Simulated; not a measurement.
## How much do the gradients of Al₅AgS₈ depend on the method?

Cell: a computed structure from the Materials Project (it need not be an observed phase), ions relaxed with PBE at fixed cell.

Space group F-43m (No. 216); a = 10.1839 Å.

| site | Wyckoff | site symmetry | x | y | z |
| --- | --- | --- | --- | --- | --- |
| Al1 | 16e | .3m | 0.1181 | 0.8819 | 0.1181 |
| Al5 | 4b | -43m | 0.5000 | 0.5000 | 0.5000 |
| Ag | 4c | -43m | 0.7500 | 0.2500 | 0.7500 |
| S7 | 16e | .3m | 0.8868 | 0.1132 | 0.8868 |
| S11 | 16e | .3m | 0.3665 | 0.6335 | 0.3665 |

One atom of each set is listed; the run and its k-mesh use a cell of 14 atoms with edges of 7.20, 7.20, 7.20 Å.

First run. The numbers come from a DFT calculation (PBE, plane waves and PAW, scalar-relativistic, 420 eV cutoff, Γ-centred 5×5×5 k-points, Fermi–Dirac smearing 0.02 eV).

| site | V_zz (10²¹ V/m²) | η |
| --- | --- | --- |
| Al1 | 0.23 | 0.00 |
| S7 | -1.34 | 0.00 |
| S11 | 6.45 | 0.00 |

Second run. The same atoms and settings, except that spin–orbit coupling is included (fully relativistic PAW files).

Question: What does the second run give?

Answer: 

| site | V_zz | η | change of V_zz |
| --- | --- | --- | --- |
| Al1 | 0.23 | 0.00 | 0.00 |
| S7 | -1.32 | 0.00 | +0.02 |
| S11 | 6.45 | 0.00 | 0.00 |

No V_zz moves by more than 0.02. In per cent, |V_zz| changes by -1 to 0 on S (all sites that start above 0.5). Sites without a gradient aren't listed.

Run times: of two timed runs behind this (inputs of 14 atoms), the shorter needed 23 s of wall time and the longer 2.2 min, on one thread of Arm Neoverse V2. Launch command: `dft run input.yaml --threads 1 --pin off --max-ram 2560MiB --backend cpu --events-out ev --progress --plain --runs-dir out`. The hosts were shared, so the times are rough. The program was a development build.
